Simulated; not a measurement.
Superlattices of relaxed bulk Pt (Fm-3m, 15.64 Å³/atom, gap on the mesh 0.00 eV) and Rh in the same structure; m/n counts planes of the exchanged element, first for Pt. Cell and atoms are relaxed, and the formation energy counts from both relaxed end members.

These are results of an electronic-structure code, DFT PBE, scalar-relativistic, plane waves, PAW, not measurements.

Settings: cutoff 420 eV, Γ-centred mesh 12×12×4 on the computed 6-atom cell, Gaussian smearing of 0.10 eV; no spin polarisation.

Start (4/2 along [001]):

```xyz
6
Lattice="2.7743 0.0000 0.0000 0.0000 2.7743 0.0000 0.0000 0.0000 11.7704" Properties=species:S:1:pos:R:3 pbc="T T T"
Pt    0.0000    0.0000    0.0000
Pt    1.3872    1.3872    1.9617
Pt    0.0000    0.0000    3.9235
Pt    1.3872    1.3872    5.8852
Rh    0.0000    0.0000    7.8469
Rh    1.3872    1.3872    9.8086
```

Task: What does the relaxation give?

Result: The free energy falls by 23 meV/atom.

```
formation energy (meV/atom) : -14.0
volume (Å³/atom)            : 15.11
gap on the mesh (eV)        : 0
```

Relaxed structure:
```
Pt Rh
1.0
     2.76192    0.00000    0.00000
     0.00000    2.76192    0.00000
     0.00000    0.00000   11.88739
Pt Rh
4 2
Direct
  0.00000 0.00000 0.99114
  0.50000 0.50000 0.16384
  0.00000 0.00000 0.33616
  0.50000 0.50000 0.50886
  0.00000 0.00000 0.67328
  0.50000 0.50000 0.82672
```

Spin-orbit coupling is left out, which matters for the bands of heavy elements.

Small energy differences in metals hang on the k mesh (about 10 mJ/m² or 1 to 2 meV/atom on the mesh of the relaxation).

The run took 95 s on 2 threads of Arm Neoverse V1, with other jobs on the host, peak memory 0.63 GiB.